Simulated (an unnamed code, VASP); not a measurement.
**MgSn: VASP beside the unnamed code**

```
Mg Sn
1.0
     0.00000    3.04645    3.04645
     3.04645    0.00000    3.04645
     3.04645    3.04645    0.00000
Mg Sn
1 1
Direct
  0.00000 0.00000 0.00000
  0.50000 0.50000 0.50000
```

Alike in both runs: task single point; functional PBEsol; k mesh 12 × 12 × 12; occupations gaussian, width 0.1 eV; no spin polarisation.

|  | VASP | unnamed code |
| --- | --- | --- |
| version | VASP 6.6.1 | unnamed code |
| potentials or method | VASP PAW PBE potentials, release 64 (Mg, Sn_d) | scalar-relativistic, plane waves, PAW |
| plane-wave cutoff (eV) | 520 | 420 |
| valence electrons in the cell | 16 | 24 |

|  | VASP | unnamed code | unnamed code less VASP |
| --- | --- | --- | --- |
| gap on the k mesh at the Fermi level (eV) | none | none | - |
| pressure (GPa) | -3.2 | -3.1 | +0.07 |

A gap of «none» marks a metal or a gap that the smearing closes. The functional is the same, so the differences come from potentials, cutoffs and numerics. The two sets of potentials don't hold the same shells in valence.

Caveats: the PAW data sets were made with another functional, which shifts forces and pressure a little (VASP).

How long it took:

|  | VASP | unnamed code |
| --- | --- | --- |
| wall time | not given | 3.9 s |
| run on | 1 core | 1 thread |
| processor | AMD EPYC 9R45 (Zen 5) | not recorded |
| launch command | `mpirun -np 1 vasp_std > vasp.out` | `dft run input.yaml --threads 1 --pin off --max-ram 1331MiB --backend cpu --events-out ev --progress --plain --runs-dir out` |

Each run was timed once on a shared host, so it is rough. A run may also have computed things that aren't shown. The unnamed code was a development build.
